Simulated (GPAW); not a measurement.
# Zr (Im-3m) in GPAW: single point with PBE

Aim: the single point of Zr with PBE.

Program: GPAW 26.7.0. These are calculated values, not measurements. Logs are shortened: lines on timing, memory, paths and dates and some standing lists are left out, and cuts for length are marked. The log counts tension as positive stress, the text compression.

**1. Starting point**

It takes space group Im-3m (No. 229, cubic). Conventional cell: a = 3.620 Å, b = 3.620 Å, c = 3.620 Å, α = 90.00°, β = 90.00°, γ = 90.00°. Zr (site symmetry m-3m) is surrounded by 8 Zr at 3.14 Å.

This isn't the form of Zr at room conditions, which is hcp.

**2. Single point, PBE**

run.py

```python
from ase.dft.bandgap import bandgap
from ase.io import write
from ase.spacegroup import crystal
from ase.units import GPa
from gpaw import GPAW, PW

# Zr 2a
atoms = crystal(['Zr'],
                basis=[[0.0, 0.0, 0.0]],
                spacegroup=229, setting=1,  # Im-3m
                cellpar=[3.62, 3.62, 3.62, 90.0, 90.0, 90.0],
                primitive_cell=True)

calc = GPAW(mode=PW(400),
            xc='PBE',
            kpts={'size': (10, 10, 10), 'gamma': True},
            occupations={'name': 'fermi-dirac', 'width': 0.05},
            nbands=14,
            convergence={'density': 1e-05, 'energy': 1e-05},
            maxiter=80,
            txt='gpaw.txt')
atoms.calc = calc
energy = atoms.get_potential_energy()
forces = atoms.get_forces()
stress = atoms.get_stress()
calc.write('gs.gpw')
write('result.traj', atoms)
print(f'Energy: {energy:.6f} eV')
print('Forces (eV/A):')
print(forces.round(4))
print('Stress (GPa):', (stress / GPa).round(3))
print('Fermi level:', round(calc.get_fermi_level(), 4), 'eV')
print(f'Gap: {bandgap(calc)[0]:.4f} eV, direct: {bandgap(calc, direct=True)[0]:.4f} eV')
```

Potentials or basis: GPAW PAW data sets (gpaw-data 1.2.1), pw.

Started as:

```
OMP_NUM_THREADS=1 python run.py
```

gpaw.txt:

```text
__  _  _
 | _ |_)|_||  |
 |__||  | ||/\| - 26.7.0

Input parameters:
  mode=PW(ecut=400.0),
  convergence={'density': 1e-05, 'energy': 1e-05},
  kpts=MonkhorstPack(size=(10, 10, 10), gamma=True),
  maxiter=80,
  nbands=14,
  occupations=Occupations(name='fermi-dirac', width=0.05),
  xc=XC(name='PBE')

Diagonalizing LCAO Hamiltonian
Converting LCAO to pw mode

       Zr

Atoms  # Å, Bohr magnetons
|   | symbol |        x |        y |        z |    initial magnetic moments |
|---|--------|----------|----------|----------|-----------------------------|
| 0 |     Zr | 0.000000 | 0.000000 | 0.000000 | ( 0.0000,  0.0000,  0.0000) |

Unit cell  # Å
| periodic |         x |         y |         z |  lengths |     angles |
|----------|-----------|-----------|-----------|----------|------------|
|      yes | -1.810000 |  1.810000 |  1.810000 | 3.135012 | 109.471221 |
|      yes |  1.810000 | -1.810000 |  1.810000 | 3.135012 | 109.471221 |
|      yes |  1.810000 |  1.810000 | -1.810000 | 3.135012 | 109.471221 |

Number of symmetries: 48
Symmetry operations  # r_c * U_cc + t_c -> r_c
|    | kind |            matrix            |
|----|------|------------------------------|
|  0 |  σ   |  1, 1, 1,  0, 0,-1,  0,-1, 0 |
|  1 |  C4  |  1, 1, 1,  0, 0,-1, -1, 0, 0 |
|  2 |  C2  |  1, 1, 1,  0,-1, 0,  0, 0,-1 |
|  3 |  S6  |  1, 1, 1,  0,-1, 0, -1, 0, 0 |
|  4 |  S6  |  1, 1, 1, -1, 0, 0,  0, 0,-1 |
|  5 |  C4  |  1, 1, 1, -1, 0, 0,  0,-1, 0 |
|  6 |  E   |  1, 0, 0,  0, 1, 0,  0, 0, 1 |
|  7 |  σ   |  1, 0, 0,  0, 1, 0, -1,-1,-1 |
|  8 |  σ   |  1, 0, 0,  0, 0, 1,  0, 1, 0 |
|  9 |  C3  |  1, 0, 0,  0, 0, 1, -1,-1,-1 |
| 10 |  C3  |  1, 0, 0, -1,-1,-1,  0, 1, 0 |
| 11 |  σ   |  1, 0, 0, -1,-1,-1,  0, 0, 1 |
| 12 |  σ   |  0, 1, 0,  1, 0, 0,  0, 0, 1 |
| 13 |  C2  |  0, 1, 0,  1, 0, 0, -1,-1,-1 |
| 14 |  C3  |  0, 1, 0,  0, 0, 1,  1, 0, 0 |
| 15 |  S4  |  0, 1, 0,  0, 0, 1, -1,-1,-1 |
| 16 |  S4  |  0, 1, 0, -1,-1,-1,  1, 0, 0 |
| 17 |  C3  |  0, 1, 0, -1,-1,-1,  0, 0, 1 |
| 18 |  C3  |  0, 0, 1,  1, 0, 0,  0, 1, 0 |
| 19 |  S4  |  0, 0, 1,  1, 0, 0, -1,-1,-1 |
| 20 |  σ   |  0, 0, 1,  0, 1, 0,  1, 0, 0 |
| 21 |  C3  |  0, 0, 1,  0, 1, 0, -1,-1,-1 |
| 22 |  C2  |  0, 0, 1, -1,-1,-1,  1, 0, 0 |
| 23 |  S4  |  0, 0, 1, -1,-1,-1,  0, 1, 0 |
| 24 |  C4  |  0, 0,-1,  1, 1, 1,  0,-1, 0 |
| 25 |  σ   |  0, 0,-1,  1, 1, 1, -1, 0, 0 |
| 26 |  S6  |  0, 0,-1,  0,-1, 0,  1, 1, 1 |
| 27 |  C2  |  0, 0,-1,  0,-1, 0, -1, 0, 0 |
| 28 |  C4  |  0, 0,-1, -1, 0, 0,  1, 1, 1 |
| 29 |  S6  |  0, 0,-1, -1, 0, 0,  0,-1, 0 |
| 30 |  S6  |  0,-1, 0,  1, 1, 1,  0, 0,-1 |
| 31 |  C4  |  0,-1, 0,  1, 1, 1, -1, 0, 0 |
| 32 |  C4  |  0,-1, 0,  0, 0,-1,  1, 1, 1 |
| 33 |  S6  |  0,-1, 0,  0, 0,-1, -1, 0, 0 |
| 34 |  σ   |  0,-1, 0, -1, 0, 0,  1, 1, 1 |
| 35 |  C2  |  0,-1, 0, -1, 0, 0,  0, 0,-1 |
| 36 |  C2  | -1, 0, 0,  1, 1, 1,  0, 0,-1 |
| 37 |  S6  | -1, 0, 0,  1, 1, 1,  0,-1, 0 |
| 38 |  S6  | -1, 0, 0,  0, 0,-1,  1, 1, 1 |
| 39 |  C2  | -1, 0, 0,  0, 0,-1,  0,-1, 0 |
| 40 |  C2  | -1, 0, 0,  0,-1, 0,  1, 1, 1 |
| 41 |  i   | -1, 0, 0,  0,-1, 0,  0, 0,-1 |
| 42 |  S4  | -1,-1,-1,  1, 0, 0,  0, 1, 0 |
| 43 |  C3  | -1,-1,-1,  1, 0, 0,  0, 0, 1 |
| 44 |  C3  | -1,-1,-1,  0, 1, 0,  1, 0, 0 |
| 45 |  σ   | -1,-1,-1,  0, 1, 0,  0, 0, 1 |
| 46 |  S4  | -1,-1,-1,  0, 0, 1,  1, 0, 0 |
| 47 |  C2  | -1,-1,-1,  0, 0, 1,  0, 1, 0 |

BZ-sampling:
  Number of BZ points: 1000
  Number of IBZ points: 47

  Monkhorst-Pack size: [10, 10, 10]
  Monkhorst-Pack shift: [0.05, 0.05, 0.05]

K-points  # in reciprocal-cell coordinates
|     |                                coordinates |     weight |
|-----|--------------------------------------------|------------|
|   0 | (  0.00000000,   0.00000000,   0.00000000) | 0.00100000 |
|   1 | (  0.10000000,   0.00000000,   0.00000000) | 0.01200000 |
|   2 | (  0.10000000,   0.10000000,  -0.10000000) | 0.00600000 |
|   3 | (  0.20000000,   0.00000000,  -0.10000000) | 0.02400000 |
|   4 | (  0.20000000,   0.00000000,   0.00000000) | 0.01200000 |
|   5 | (  0.20000000,   0.10000000,  -0.10000000) | 0.02400000 |
|   6 | (  0.20000000,   0.20000000,  -0.20000000) | 0.00600000 |
|   7 | (  0.30000000,  -0.10000000,  -0.10000000) | 0.00800000 |
|   8 | (  0.30000000,   0.00000000,  -0.10000000) | 0.04800000 |
|   9 | (  0.30000000,   0.00000000,   0.00000000) | 0.01200000 |
| ... |                                            |            |
|  46 | (  0.50000000,   0.50000000,   0.50000000) | 0.00100000 |

Plane wave coefficients: 445
Cutoff: 400.0 eV

Spin-components: 1 (collinear spins)
Bands:           14
Projectors:      6
Spin-degeneracy: 2
Datatype:        complex128

Parallelization:
  kpt:    1
  domain: 1
  band:   1

Density:
  Valence electrons: 12.0
  Components: 1
  Grid points: [15 15 15]
  Charge: 0.0  # |e|

Potential:
  Grid points: [15 15 15]

species:
  Zr:
    name:    Zirconium
    Z:       40.0
    valence: 12
    core:    28
    charge:  0.0  # [|e|]
    compensation charges:
      type: gauss
      rc: 0.40  # [Å]
      lmax: 2
    cutoffs:
      filter: 2.39  # [Å]
      core: 1.59  # [Å]
    projectors
    | kind |    occ | energy [eV] | rcut [Å] |
    |------|--------|-------------|----------|
    |   4s |  2.000 |     -54.478 |    1.323 |
    |   5s |  2.000 |      -4.438 |    1.323 |
    |   4p |  6.000 |     -32.467 |    1.334 |
    |   5p |  0.000 |      -1.470 |    1.334 |
    |   4d |  2.000 |      -3.600 |    1.244 |
    |    d |        |      23.611 |    1.244 |

    Using partial waves for Zr as LCAO basis

Reference energy: -97893.571235  # eV

eigensolver:
  PPCG
  Converge bands: occupied
  niter=2

density mixing:
  MSR1-Mixer
  Pratt-step length: 0.05
  Maximum mixing coefficient: 0.75
  Old densities: 10
  SVD Regularization: 0.005
  Good broyden scale: 1.0
  Trust region scale: 1.0
  Backstep threshold: 4.0
  History deletion threshold: 6.0
  Fourier metric: weight=20.0, sigma=0.015

occupation numbers:
  Fermi-Dirac:
    width: 0.0500  # eV

poisson solver:
  ecut: 3200.0  # eV

xc functional:
  name: PBE with 2 nearest neighbor stencil

convergence criteria:
- Maximum integral of absolute [dens]ity change: 1e-05 electrons / valence electron
- Maximum [total energy] change in last 3 cyles: 1e-05 eV / valence electron
- Maximum integral of absolute [eigenst]ate change: 4e-08 eV^2 / valence electron
maximum number of iterations: 80

SCF iterations
|iter     | |      energy | eigst |  dens |
|---------|-|-------------|-------|-------|
|iter:   1| |   -7.366302 | -0.42 |       |
|iter:   2| |   -7.345881 | -2.29 | -1.37 |
|iter:   3| |   -7.250097 | -1.82 | -1.41 |
|iter:   4| |   -7.251942 | -3.24 | -2.05 |
|iter:   5| |   -7.252828 | -4.53 | -2.44 |
|iter:   6| |   -7.252829 | -6.18 | -3.94 |
|iter:   7| |   -7.252829c| -7.49c| -4.51 |
|iter:   8| |   -7.252829c| -8.76c| -5.54c|

Converged in 8 steps
Energy contributions relative to reference atoms: (reference = -97893.571235)

Energy contributions:
  Kinetic:           1.817260
  Coulomb:          -2.246583
  Zero:              0.226512
  External:          0.000000
  Xc:               -7.041857
  Entropy:          -0.016323
  Spinorbit:         0.000000
  ----------------------------
  Free energy:      -7.260991
  Extrapolated:     -7.252829

dipole moment: (-6.603560, -6.603560, -6.603560)  # |e|*Ang

Fermi level: 8.948
Eigenvalues  # (at kpt = [0.000, 0.000, 0.000])
| band index |      eig [eV] | occ [0-2] |
|------------|---------------|-----------|
|          0 |       -39.608 |     2.000 |
|          1 |       -17.165 |     2.000 |
|          2 |       -17.165 |     2.000 |
|          3 |       -17.165 |     2.000 |
|          4 |         3.572 |     2.000 |
|          5 |        10.019 |     0.000 |
|          6 |        10.019 |     0.000 |
|          7 |        10.019 |     0.000 |
|          8 |        12.431 |     0.000 |
|          9 |        12.431 |     0.000 |
|         10 |        21.303 |     0.000 |
|         11 |        21.303 |     0.000 |
|         12 |        21.303 |     0.000 |
|         13 |        30.038 |     0.000 |

No gap
No difference between direct/indirect transitions

Forces  # eV/Ang
|        x |        y |       z |
|----------|----------|---------|
| -0.00000 | -0.00000 | 0.00000 |  # Zr   0

Stress tensor  # eV/Ang^3
|         x |        y |         z |
|-----------|----------|-----------|
|  0.031446 | 0.000000 | -0.000000 |
|  0.000000 | 0.031446 |  0.000000 |
| -0.000000 | 0.000000 |  0.031446 |

# Writing to gs.gpw (mode='')
```

Wall time 6 s (1 thread of Arm Neoverse V1, shared host); peak memory 0.15 GiB.

The run converged, but some of its settings lie outside the range that counts as converged, so its numbers aren't taken as properties of the crystal.

Results:

```
Free energy            : -7.2610 eV
Pressure               : -5.0 GPa
Band gap on the k mesh : none (metal or under the smearing width)
```

Caveat: the cutoff is short for stress and forces, so pressures can be off by a GPa or more.
